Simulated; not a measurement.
Crystal: CuTe.

```
CELL_PARAMETERS angstrom
3.15500 0.00000 0.00000
0.00000 4.09200 0.00000
0.00000 0.00000 6.95600
ATOMIC_POSITIONS crystal
Te 0.50000 0.50000 0.77870
Te 0.00000 0.00000 0.22130
Cu 0.50000 0.00000 0.54730
Cu 0.00000 0.50000 0.45270
```

Base run:

* Program: an electronic-structure code
* Functional: PBEsol
* Potentials or basis: built-in PAW
* Cutoff: 420 eV (not typed: the program's choice for these potentials)
* k mesh: 8 × 7 × 4
* Occupations: fermi-dirac, width 0.05 eV
* Spin: no spin polarisation

Its results: band gap on the k mesh none (metal or under the smearing width); pressure -2.8 GPa; largest force 0.281 eV/Å.

Q: The run is repeated on the same cell with these changes: hubbard terms from none to Cu d U = 3 eV; hubbard projectors from none to ortho-atomic (the default). What comes out?

A: Band gap on the k mesh none (metal or under the smearing width); pressure -2.3 GPa; largest force 0.175 eV/Å.

Caveats: this functional lacks dispersion, which binds the layers, so the pressure and a relaxed spacing across them are unreliable; the PAW data sets come from PBE, with cores solved anew for the run's functional, which leaves a small shift of forces and pressure; the density of states is complete only up to the lowest level of the last band computed; U without spin polarisation on a metal has little footing (some runs); the U is typed as a test and isn't derived for this compound (some runs).

Timing: of two timed runs behind this (inputs of 4 atoms), the shorter took 10 s of wall time and the longer 12 s, on 2 threads of Intel Xeon 6975P-C (Granite Rapids). Launch command: `dft run input.yaml --threads 2 --pin off --max-ram 5632MiB --backend cpu --events-out ev --progress --plain --runs-dir out`. The hosts were shared with other jobs. The program was a development build.
